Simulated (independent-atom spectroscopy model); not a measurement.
Data sheet for CoS₂ from an independent-atom model

Density 4.812 g/cm³ (from a cell in the Crystallography Open Database); formula mass 123 g/mol; mass fractions Co 47.9 %, S 52.1 %.

**Electron mean free paths.** Computed with TPP-2M (inelastic) and free-atom Dirac partial waves (elastic, transport); the effective attenuation length for overlayers is L = λ(1 − 0.738 ω) with albedo ω = λ/(λ + λ_tr). The TPP-2M gap parameter is set to 0, which shortens the paths if the solid is an insulator. Both formulas are extrapolated above 2 keV.

TPP-2M valence count per formula unit: 21; free-electron plasmon energy 26.1 eV.

| energy (eV) | inelastic λ (nm) | elastic (nm) | transport (nm) | albedo | attenuation length (nm) |
| --- | --- | --- | --- | --- | --- |
| 200 | 0.681 | 0.385 | 0.982 | 0.409 | 0.475 |
| 338 | 0.921 | 0.503 | 1.70 | 0.351 | 0.682 |
| 500 | 1.19 | 0.622 | 2.69 | 0.307 | 0.923 |
| 1200 | 2.27 | 1.05 | 8.76 | 0.206 | 1.93 |
| 1400 | 2.56 | 1.16 | 10.9 | 0.190 | 2.20 |
| 1490 | 2.69 | 1.21 | 11.9 | 0.184 | 2.32 |
| 5000 | 7.16 | 2.82 | 77.5 | 0.085 | 6.71 |
| 8000 | 10.6 | 4.08 | 169 | 0.059 | 10.2 |

**X-ray fluorescence.** Simulated primary fluorescence of a thick homogeneous sample (Sherman equation, xraylib cascade cross sections); no secondary enhancement or detector response. Only a fixed set of main lines is modelled (Kα, Kβ; from Sc Lℓ, Lη, Lα, Lβ1-4,6,15, Lγ1-3; from Gd Mα and Mβ, which are rough), and Siegbahn partners within 80 eV are merged at their weighted mean. Lines under 1 keV or 0.3 % are left out.

Conditions: 17.479 keV photons, incidence 45°, take-off 45° from the surface.

| energy (keV) | assignment | relative intensity | depth (μm) |
| --- | --- | --- | --- |
| 2.307 | S Kα1,2 | 1.0 | 2.0 |
| 6.925 | Co Kα1,2 | 100.0 | 11 |
| 7.649 | Co Kβ1,3 | 16.8 | 14 |

The depth is the 1/e sampling depth of each line in this geometry.

**Photoelectron survey.** Peak areas are calculated for a homogeneous solid (computed cross sections, dipole angular factors, TPP-2M paths, tabulated binding energies of the elements, no chemical shifts). The TPP-2M gap parameter is set to 0, which shortens the paths if the solid is an insulator. Listed are full shells bound by more than 14 eV, with kinetic energy above 150 eV and area above 1 % of the strongest (a doublet is listed only if both partners pass the cuts on binding and kinetic energy, and then whole if its stronger partner passes 1 %); Auger lines and the 2s levels of N, O and F are left out, and shallow levels are bands in real solids.

Conditions: photon energy 1253.6 eV, 54.7° between source and analyser.

```csv
binding energy (eV),assignment,relative intensity
58.9,Co 3p3/2,19.6
59.9,Co 3p1/2,10.1
101.0,Co 3s,11.2
162.5,S 2p3/2,35.4
163.6,S 2p1/2,18.0
230.9,S 2s,37.6
778.1,Co 2p3/2,100.0
793.2,Co 2p1/2,50.4
925.1,Co 2s,26.5
```

**Core-loss edges.** Simulated for a thin specimen: atoms × partial cross section (first Born approximation, Dirac-Hartree-Slater continuum), single scattering, no white lines or giant resonances. Listed are K, p, d and f edges from 35 to 3200 eV; where a pair is split by more than 0.35 of the window only the lower edge is given, and overlap of windows is ignored.

Conditions: 300 keV beam, collection semi-angle 20 mrad, window 100 eV.

| edge (eV) | assignment | relative intensity | cross section (b) |
| --- | --- | --- | --- |
| 59 | Co M2,3 | 37.2 | 32700 |
| 162 | S L2,3 | 100.0 | 43900 |
| 778 | Co L2,3 | 2.7 | 2360 |
| 2472 | S K | 0.10 | 45.4 |
